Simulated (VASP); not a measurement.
A run of VASP 6.6.1 is set up as follows.

File INCAR:

```
PREC     = Accurate       # precision mode
ENCUT    = 520            # plane-wave cutoff, eV
EDIFF    = 1E-7           # SCF threshold, eV
ISMEAR   = 0              # smearing method
SIGMA    = 0.05           # smearing width, eV
LREAL    = False          # projectors in reciprocal space
LASPH    = True           # aspherical terms in the spheres
NELM     = 150            # most SCF steps
ALGO     = Normal         # electronic algorithm
ISIF     = 2              # what is computed and relaxed
LWAVE    = False          # write WAVECAR
LCHARG   = True           # write CHGCAR
ISPIN    = 2              # spin polarisation
MAGMOM   = 3 -3 0 0 0 0   # initial moments
LORBIT   = 11             # projections on sites
LMAXMIX  = 4              # l up to which the mixer works
LDAU     = True           # DFT+U
LDAUTYPE = 2            
LDAUL    = 2 -1           # shell
LDAUU    = 3.5 0          # U, eV
LDAUJ    = 0 0          
LDAUPRINT= 1            
GGA      = PS             # functional
LELF     = True           # ELF
LVHAR    = True
```

The input KPOINTS:

```
regular mesh
0
Gamma
  7 7 2
```

Contents of POSCAR:

```
CrI2
1.0
    1.9575000600     -3.7800001200      0.0000000000
    1.9575000600      3.7800001200      0.0000000000
    0.0000000000      0.0000000000     13.5530004300
Cr I
2 4
Direct
    0.3360000000      0.6640000000      0.8800000000
    0.6640000000      0.3360000000      0.3800000000
    0.4700000000      0.5300000000      0.7590000000
    0.5300000000      0.4700000000      0.2590000000
    0.7930000000      0.2070000000      0.5000000000
    0.2070000000      0.7930000000      0.0000000000
```

Potentials or basis: VASP PAW PBE potentials, release 64 (Cr_pv, I).

Command:

```sh
$ cat potpaw_PBE.64/Cr_pv/POTCAR potpaw_PBE.64/I/POTCAR > POTCAR
$ mpirun -np 1 vasp_std > vasp.out
```

Question: What does it give for the net moment?

Answer: 0.00 μB per cell.

Question: Predict the band gap on the k mesh.

Answer: None (metal or under the smearing width).

Forces in eV/Å, atoms in the order of the input:
```
Cr    0.000  -1.010  -2.217
Cr    0.000   1.010  -2.217
I     0.000 -10.189 -16.468
I     0.000  10.189 -16.468
I     0.000 -11.178  18.685
I     0.000  11.178  18.685
```

Caveat: the PAW data sets were made with another functional, which shifts forces and pressure a little. Spin-orbit coupling is left out, which matters for the levels of I.

The PBEsol+U single point behind this (6 atoms in its input) needed 4.2 min (wall time) on one MPI rank of Intel Xeon 6975P-C (Granite Rapids). The host was shared with other jobs, which can slow a run.
